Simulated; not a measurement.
The system is HfTe2.

```xyz
3
Lattice="3.9924 0.0000 0.0000 -1.9962 3.4575 0.0000 0.0000 0.0000 7.0324" Properties=species:S:1:pos:R:3 pbc="T T T"
Hf    0.0000    0.0000    0.0000
Te    1.9962    1.1525    5.2933
Te    0.0000    2.3050    1.7391
```

The cell is a database's computed one.

| Item | Value |
| --- | --- |
| Program | unnamed code |
| Task | relaxation of cell and atoms |
| Functional | revPBE |
| Dispersion | D4 |
| Potentials or basis | built-in PAW |
| Cutoff | 420 eV (not typed: the program's choice for these potentials) |
| k mesh | 8 × 8 × 4 |
| Occupations | fermi-dirac, width 0.05 eV |
| Spin | no spin polarisation |

At the start: volume 32.36 Å³/atom.

Problem. Where does the relaxation end?

Solution. It ends after 6 steps and the volume is 29.03 Å³/atom (-10.3 %); space group P-3m1 (No. 164, to 0.05 Å).

Step by step:
```tsv
step	energy change (eV)	largest force (eV/Å)	volume (Å³)
1	0.0000	0.2907	97.07
2	-0.0348	0.5401	88.01
3	-0.0750	0.1408	88.83
4	-0.0834	0.0011	87.00
5	-0.0836	0.0026	87.09
6	-0.0819	0.0022	87.09
```

Final structure:
```
CELL_PARAMETERS angstrom
3.90736 0.00000 0.00000
-1.95368 3.38387 0.00000
0.00000 0.00000 6.58665
ATOMIC_POSITIONS crystal
Hf 0.00000 0.00000 0.00000
Te 0.66667 0.33333 0.72865
Te 0.33333 0.66667 0.27135
```

Caveat: the plane-wave basis is chosen anew once the cell has moved, so the energies of steps on either side of that aren't comparable; the PAW data sets come from PBE, with cores solved anew for the run's functional, which leaves a small shift of forces and pressure.

The revPBE+D4 cell relaxation behind this (3 atoms in its input) took 61 s of wall time on 2 threads of Intel Xeon at 2.5 GHz (Skylake/Cascade Lake), with a peak memory of 0.48 GiB. The command was `dft run input.yaml --threads 2 --pin off --max-ram 5632MiB --backend cpu --events-out ev --progress --plain --runs-dir out`. The host was shared, so the time is rough. The program was a development build.
